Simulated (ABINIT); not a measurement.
# TePb (Pm-3m) in ABINIT: further runs, part 2 of 2

ABINIT 10.8.3 (patched build). The steps go on from the part before.

## Step 3: Band structure, LDA, spin-orbit coupling, no magnetisation

Contents of run.abi:

```
# Datasets: ground state, then fixed potential
ndtset 2

# Pseudopotentials
pp_dirpath "./"
pseudos "Pb.LDA_PW-JTH_sp.xml, Te.LDA_PW-JTH.xml"

# Structure
acell 7.5632263022 7.5632263022 7.5632263022
rprim
     1.0000000000     0.0000000000     0.0000000000
     0.0000000000     1.0000000000     0.0000000000
     0.0000000000     0.0000000000     1.0000000000
ntypat 2
znucl 82 52
natom 2
typat 1 2
xred
     0.0000000000     0.0000000000     0.0000000000
     0.5000000000     0.5000000000     0.5000000000

# Plane-wave basis
ecut 15.0
pawecutdg 30.0

# Exchange and correlation
ixc 7

# Bands and occupations
occopt 3
tsmear 0.05 eV

# Spin
nspinor 2
nspden 1
pawspnorb 1

# SCF cycle
nstep 100

# Output
iomode 3
prtwf 0
prteig 0
prtebands 0
enunit 1
prtden1 1
prtvha1 1
prtvclmb1 1
prtpot1 1

# Dataset 1
kptopt1 4
ngkpt1 7 7 7
nshiftk1 1
shiftk1 0.0 0.0 0.0
nband1 18
tolvrs1 1.0e-9

# Dataset 2: bands along G-X-M-G-R-X
iscf2 -2
getden2 1
nband2 30
nbdbuf2 8
tolwfr2 1.0e-11
kptopt2 -5
ndivsm2 6
prteig2 1
kptbounds2
     0.0000000000     0.0000000000     0.0000000000
     0.0000000000     0.5000000000     0.0000000000
     0.5000000000     0.5000000000     0.0000000000
     0.0000000000     0.0000000000     0.0000000000
     0.5000000000     0.5000000000     0.5000000000
     0.0000000000     0.5000000000     0.0000000000
```

Potentials or basis: JTH PAW LDA v2.0 sp.

Launch:

```bash
$ abinit run.abi > log 2>&1
```

run.abo:

```text
.Version 10.8.3 of ABINIT
 DATASET    1 : space group P4 3 2 (#207); Bravais cP (primitive cubic)
================================================================================
 Values of the parameters that define the memory need for DATASET  1.
     intxc =       0    ionmov =       0      iscf =      17    lmnmax =      13
     lnmax =       5     mgfft =      30  mpssoang =       3    mqgrid =    3001
     natom =       2  nloc_mem =       2    nspden =       1   nspinor =       2
    nsppol =       1      nsym =      24    n1xccc =       1    ntypat =       2
    occopt =       3   xclevel =       1
       mpw =        1217          nfft =       27000          nkpt =          21
 PAW method is used; the additional fine FFT grid is defined by:
   mgfftf=        40    nfftf =     64000
================================================================================
================================================================================

 DATASET    2 : space group P4 3 2 (#207); Bravais cP (primitive cubic)
================================================================================
 Values of the parameters that define the memory need for DATASET  2.
     intxc =       0    ionmov =       0      iscf =      -2    lmnmax =      13
     lnmax =       5     mgfft =      30  mpssoang =       3    mqgrid =    3001
     natom =       2  nloc_mem =       2    nspden =       1   nspinor =       2
    nsppol =       1      nsym =      24    n1xccc =       1    ntypat =       2
    occopt =       3   xclevel =       1
       mpw =        1222          nfft =       27000          nkpt =          39
 PAW method is used; the additional fine FFT grid is defined by:
   mgfftf=        40    nfftf =     64000
================================================================================
================================================================================

--------------------------------------------------------------------------------
------------- Echo of variables that govern the present computation ------------
[... 747 lines left out ...]
    1      0.00000000000000     0.00000000000000     0.00000000000000
    2      2.00114349865560     2.00114349865560     2.00114349865560
 length scales=  7.563226302200  7.563226302200  7.563226302200 bohr
              =  4.002286997311  4.002286997311  4.002286997311 angstroms
 Eigenvalues (   eV  ) for nkpt=  39  k points:
 kpt#   1, nband= 30, wtk=  1.00000, kpt=  0.0000  0.0000  0.0000 (reduced coord)
 -16.25221  -16.25221  -10.84486  -10.84486   -6.31589   -6.31589   -5.26677   -5.26677
  -5.26677   -5.26677   -0.55116   -0.55116   -0.02441   -0.02441   -0.02441   -0.02441
   1.94730    1.94730    1.94730    1.94730    3.81458    3.81458    3.81458    3.81458
   5.89542    5.89542    6.48853    6.48853    7.15907    7.15907
 kpt#   2, nband= 30, wtk=  1.00000, kpt=  0.0000  0.0833  0.0000 (reduced coord)
 -16.19827  -16.19827  -10.95636  -10.95636   -6.29177   -6.29177   -5.29995   -5.29995
  -5.20656   -5.20656   -0.77136   -0.77136    0.02930    0.02930    0.30202    0.30202
   1.57880    1.57880    1.73908    1.73908    3.80359    3.80359    3.84814    3.84814
   6.31530    6.31530    6.45697    6.45697    6.80434    6.80434
 kpt#   3, nband= 30, wtk=  1.00000, kpt=  0.0000  0.1667  0.0000 (reduced coord)
 -16.03937  -16.03937  -11.27921  -11.27921   -6.21819   -6.21819   -5.29752   -5.29752
  -5.03001   -5.03001   -1.33583   -1.33583    0.18934    0.18934    0.42984    0.42984
   1.18924    1.18924    1.51924    1.51924    3.73910    3.73910    3.96406    3.96406
   6.09605    6.09605    6.46827    6.46827    6.81401    6.81401
 kpt#   4, nband= 30, wtk=  1.00000, kpt=  0.0000  0.2500  0.0000 (reduced coord)
 -15.78604  -15.78604  -11.76550  -11.76550   -6.06634   -6.06634   -5.14117   -5.14117
[... 164 lines left out ...]
 -14.83174  -14.83174  -12.79243  -12.79243   -6.06052   -6.06052   -5.88536   -5.88536
  -4.70550   -4.70550   -2.88181   -2.88181   -1.77625   -1.77625   -0.27517   -0.27517
   2.60820    2.60820    2.86923    2.86923    3.39812    3.39812    4.77106    4.77106
   5.10890    5.10890    6.70310    6.70310    7.11917    7.11917
 kpt#  38, nband= 30, wtk=  1.00000, kpt=  0.0625  0.5000  0.0625 (reduced coord)
 -14.94925  -14.94925  -12.96961  -12.96961   -5.39338   -5.39338   -5.13157   -5.13157
  -4.29998   -4.29998   -3.19748   -3.19748   -2.03278   -2.03278   -0.96068   -0.96068
   1.85361    1.85361    2.45121    2.45121    3.58522    3.58522    4.85676    4.85676
   6.29744    6.29744    6.99922    6.99922    7.43147    7.43147
 kpt#  39, nband= 30, wtk=  1.00000, kpt=  0.0000  0.5000  0.0000 (reduced coord)
 -14.99024  -14.99024  -13.02991  -13.02991   -5.09231   -5.09231   -4.31058   -4.31058
  -4.22620   -4.22620   -3.92827   -3.92827   -2.11398   -2.11398   -1.11952   -1.11952
   1.57427    1.57427    2.20120    2.20120    3.64009    3.64009    4.87222    4.87222
   6.82007    6.82007    7.13606    7.13606    7.84291    7.84298

== END DATASET(S) ==============================================================
================================================================================

 -outvars: echo values of variables after computation  --------
            acell      7.5632263022E+00  7.5632263022E+00  7.5632263022E+00 Bohr
           etotal1    -1.2232238738E+01
            fcart1    -0.0000000000E+00 -0.0000000000E+00 -0.0000000000E+00
                      -0.0000000000E+00 -0.0000000000E+00 -0.0000000000E+00
           strten1     1.3897206538E-04  1.3897206538E-04  1.3897206538E-04
                       0.0000000000E+00  0.0000000000E+00  0.0000000000E+00
           xangst      0.0000000000E+00  0.0000000000E+00  0.0000000000E+00
                       2.0011434987E+00  2.0011434987E+00  2.0011434987E+00
             xred      0.0000000000E+00  0.0000000000E+00  0.0000000000E+00
                       5.0000000000E-01  5.0000000000E-01  5.0000000000E-01
 Calculation completed.
```

What came out:

* Free energy: -332.8562 eV
* Pressure: -4.1 GPa
* Band gap on the k mesh: none (metal or under the smearing width)
* Valence electrons inside the program's atomic spheres: Pb 2.54; Te 3.11

Levels at the corners of the path, in eV from the Fermi level:
| point | band 7 | band 8 | band 9 | band 10 | band 11 | band 12 | band 13 | band 14 |
| --- | --- | --- | --- | --- | --- | --- | --- | --- |
| Γ | -1.14 | -1.14 | -1.14 | -1.14 | 3.57 | 3.57 | 4.10 | 4.10 |
| X | -0.19 | -0.19 | -0.10 | -0.10 | 0.19 | 0.19 | 2.01 | 2.01 |
| M | -4.32 | -4.32 | 0.26 | 0.26 | 2.71 | 2.71 | 4.07 | 4.07 |
| Γ | -1.14 | -1.14 | -1.14 | -1.14 | 3.57 | 3.57 | 4.10 | 4.10 |
| R | -2.22 | -2.22 | -2.22 | -2.22 | -1.83 | -1.83 | -0.57 | -0.57 |
| X | -0.19 | -0.19 | -0.10 | -0.10 | 0.19 | 0.19 | 2.01 | 2.01 |

Caveat: this set keeps more shells in the core, which shifts pressures and gaps.

## Step 4: Band structure, r2SCAN

Contents of run.abi:

```
# Datasets: ground state, then fixed potential
ndtset 2

# Pseudopotentials
pp_dirpath "./"
pseudos "Pb.LDA_PW-JTH.xml, Te.LDA_PW-JTH.xml"

# Structure
acell 3*1.0 Angstrom
rprim
     4.0022870000     0.0000000000     0.0000000000
     0.0000000000     4.0022870000     0.0000000000
     0.0000000000     0.0000000000     4.0022870000
ntypat 2
znucl 82 52
natom 2
typat 1 2
xred
     0.0000000000     0.0000000000     0.0000000000
     0.5000000000     0.5000000000     0.5000000000

# Plane-wave basis
ecut 544.227725 eV
pawecutdg 40.0

# Exchange and correlation
ixc -497498
usekden 1
pawxcdev 0

# Bands and occupations
occopt 3
tsmear 0.05 eV

# SCF cycle
nstep 100

# Output
iomode 3
prtwf 0
prteig 0
prtebands 0
enunit 1
prtden1 1
prtkden1 1
prtvha1 1
prtvclmb1 1
prtpot1 1

# Dataset 1
kptopt1 1
ngkpt1 7 7 7
nshiftk1 1
shiftk1 0.0 0.0 0.0
nband1 14
tolvrs1 1.0e-7

# Dataset 2: bands along G-X-M-G-R-X
iscf2 -2
getden2 1
getkden2 1
nband2 20
nbdbuf2 4
tolwfr2 1.0e-11
kptopt2 -5
ndivsm2 6
prteig2 1
kptbounds2
     0.0000000000     0.0000000000     0.0000000000
     0.0000000000     0.5000000000     0.0000000000
     0.5000000000     0.5000000000     0.0000000000
     0.0000000000     0.0000000000     0.0000000000
     0.5000000000     0.5000000000     0.5000000000
     0.0000000000     0.5000000000     0.0000000000
```

Potentials or basis: JTH PAW LDA v2.0.

Launch:

```bash
$ abinit run.abi > log 2>&1
```

The run converged. Its results:

```
Free energy                                           : 154.8433 eV
Band gap on the k mesh                                : none (metal or under the smearing width)
Valence electrons inside the program's atomic spheres : Pb 11.28; Te 3.16
```

Levels at the corners of the path, in eV from the Fermi level:
```
point  band 6  band 7  band 8  band 9  band 10  band 11  band 12  band 13  band 14  band 15
    Γ  -12.64   -6.96   -1.67   -1.67    -1.67     4.49     4.49     5.54     5.54     5.54
    X  -11.21   -9.43   -0.81   -0.21    -0.21     0.48     2.44     2.44     5.86     7.62
    M  -10.43   -8.27   -4.53   -4.53     0.17     3.74     4.02     4.02     6.68     7.43
    Γ  -12.64   -6.96   -1.67   -1.67    -1.67     4.49     4.49     5.54     5.54     5.54
    R  -10.03   -7.51   -2.57   -2.57    -2.57    -0.96    -0.96    -0.96    14.74    14.74
    X  -11.21   -9.43   -0.81   -0.21    -0.21     0.48     2.44     2.44     5.86     7.62
```

Caveat: the cutoff is too short for stress, so the log's stress isn't used; totals of a meta-GGA on PAW files have another zero than those of a GGA; the PAW data sets were made with another functional, which shifts forces and pressure a little; spin-orbit coupling is left out, which moves the levels of the heavy elements.

## Step 5: Equation of state, LDA

Contents of run.abi:

```
ndtset 7
getwfk -1
scalecart1 3*0.9795861087
scalecart2 3*0.9864848297
scalecart3 3*0.9932883884
scalecart4 3*1.0000000000
scalecart5 3*1.0066227096
scalecart6 3*1.0131594038
scalecart7 3*1.0196128224

pp_dirpath "./"
pseudos "Pb.LDA_PW-JTH.xml, Te.LDA_PW-JTH.xml"

acell 7.5632263022 7.5632263022 7.5632263022
rprim
     1.0000000000     0.0000000000     0.0000000000
     0.0000000000     1.0000000000     0.0000000000
     0.0000000000     0.0000000000     1.0000000000
ntypat 2
znucl 82 52
natom 2
typat 1 2
xred
     0.0000000000     0.0000000000     0.0000000000
     0.5000000000     0.5000000000     0.5000000000

ecut 462.593566 eV
pawecutdg 34.0

kptopt 1
ngkpt 7 7 7
nshiftk 1
shiftk 0.0 0.0 0.0

ixc 7

nband 14
occopt 3
tsmear 0.05 eV

nstep 100
tolvrs 1.0e-9

iomode 3
prtwf 1
prtden 0
prteig 0
prtebands 0
enunit 1
```

Launch:

```bash
$ abinit run.abi > log 2>&1
```

Hardware: 1 thread of Intel Xeon Platinum 8488C (Sapphire Rapids), shared host.

Results (log left out):

| Quantity | Value |
| --- | --- |
| Equilibrium volume | 29.11 Å³/atom (rough: see the caveat) |
| Bulk modulus | 51 GPa (rough) |

Energy against volume, from the lowest point:
| volume (Å³/atom) | energy (meV/atom) |
| --- | --- |
| 30.132 | 0.00 |
| 30.773 | 8.11 |
| 31.414 | 19.85 |
| 32.055 | 34.47 |
| 32.696 | 51.43 |
| 33.337 | 71.06 |
| 33.978 | 92.72 |

Caveat: the cutoff is too short for stress, so the log's stress isn't used; pressures at fixed basis lie under the slope of the energies; the minimum lies near or beyond the end of the volumes run. Spin-orbit coupling is left out, which matters for the levels of Pb, Te.

## Step 6: Band structure, HCTH407

Contents of run.abi:

```
# Datasets: ground state, then fixed potential
ndtset 2

# Pseudopotentials
pp_dirpath "./"
pseudos "Pb.GGA_PBE-JTH.xml, Te.GGA_PBE-JTH.xml"

# Structure
acell 3*1.0
rprim
     7.5632263022     0.0000000000     0.0000000000
     0.0000000000     7.5632263022     0.0000000000
     0.0000000000     0.0000000000     7.5632263022
ntypat 2
znucl 82 52
natom 2
typat 1 2
xcart
     0.0000000000     0.0000000000     0.0000000000
     2.0011435000     2.0011435000     2.0011435000 Angstrom

# Plane-wave basis
ecut 22.0
pawecutdg 44.0

# Exchange and correlation
ixc 27

# Bands and occupations
occopt 3
tsmear 0.05 eV

# SCF cycle
nstep 100

# Output
iomode 3
prtwf 0
prteig 0
prtebands 0
prtden1 1

# Dataset 1
kptopt1 1
ngkpt1 7 7 7
nshiftk1 1
shiftk1 0.0 0.0 0.0
nband1 14
tolvrs1 1.0e-9

# Dataset 2: bands along G-X-M-G-R-X
iscf2 -2
getden2 1
nband2 20
nbdbuf2 4
tolwfr2 1.0e-11
kptopt2 -5
ndivsm2 5
prteig2 1
kptbounds2
     0.0000000000     0.0000000000     0.0000000000
     0.0000000000     0.5000000000     0.0000000000
     0.5000000000     0.5000000000     0.0000000000
     0.0000000000     0.0000000000     0.0000000000
     0.5000000000     0.5000000000     0.5000000000
     0.0000000000     0.5000000000     0.0000000000
```

Potentials or basis: JTH PAW PBE v2.0.

Launch:

```bash
$ abinit run.abi > log 2>&1
```

It converged, with:

* Free energy: -1908.2897 eV
* Pressure: 2.5 GPa
* Band gap on the k mesh: none (metal or under the smearing width)
* Valence electrons inside the program's atomic spheres: Pb 11.34; Te 3.19

Levels at the corners of the path, in eV from the Fermi level:
```csv
point,band 8,band 9,band 10,band 11,band 12,band 13
Γ,-1.54,-1.54,-1.54,4.32,4.32,5.14
X,-0.85,-0.19,-0.19,0.24,2.35,2.35
M,-4.27,-4.27,0.16,3.53,3.71,3.71
Γ,-1.54,-1.54,-1.54,4.32,4.32,5.14
R,-2.40,-2.40,-2.40,-0.93,-0.93,-0.93
X,-0.85,-0.19,-0.19,0.24,2.35,2.35
```

Caveat: the PAW data sets were made with another functional, which shifts forces and pressure a little; spin-orbit coupling is left out, which moves the levels of the heavy elements.

## Step 7: Summary

| task | level | potentials or basis | spin | cutoff (eV) | fine-grid cutoff | gap on the mesh (eV) | pressure (GPa) |
| --- | --- | --- | --- | --- | --- | --- | --- |
| band structure | PBEsol | JTH PAW PBE v2.0 | SOC, no magnetisation | 599 | 1197.3 eV | none | -2.8 |
| band structure | LDA | JTH PAW LDA v2.0 sp | SOC, no magnetisation | 408 | 816.342 eV | none | -4.1 |
| band structure | r2SCAN | JTH PAW LDA v2.0 | off | 544 | 1088.46 eV | none | - |
| equation of state | LDA | JTH PAW LDA v2.0 | off | 463 | 925.187 eV | - | - |
| band structure | HCTH407 | JTH PAW PBE v2.0 | off | 599 | 1197.3 eV | none | 2.5 |

Alike in all rows: cell as given; k mesh 7 × 7 × 7; smearing fermi-dirac 0.05 eV.

Caveats: the PAW data sets were made with another functional, which shifts forces and pressure a little (some runs); spin-orbit coupling is left out, which moves the levels of the heavy elements (some runs); this set keeps more shells in the core, which shifts pressures and gaps (some runs); totals of a meta-GGA on PAW files have another zero than those of a GGA (some runs); pressures at fixed basis lie under the slope of the energies (some runs); the minimum lies near or beyond the end of the volumes run (some runs).

Total energies depend on the potentials used, so only differences within one code and one set of settings carry meaning.
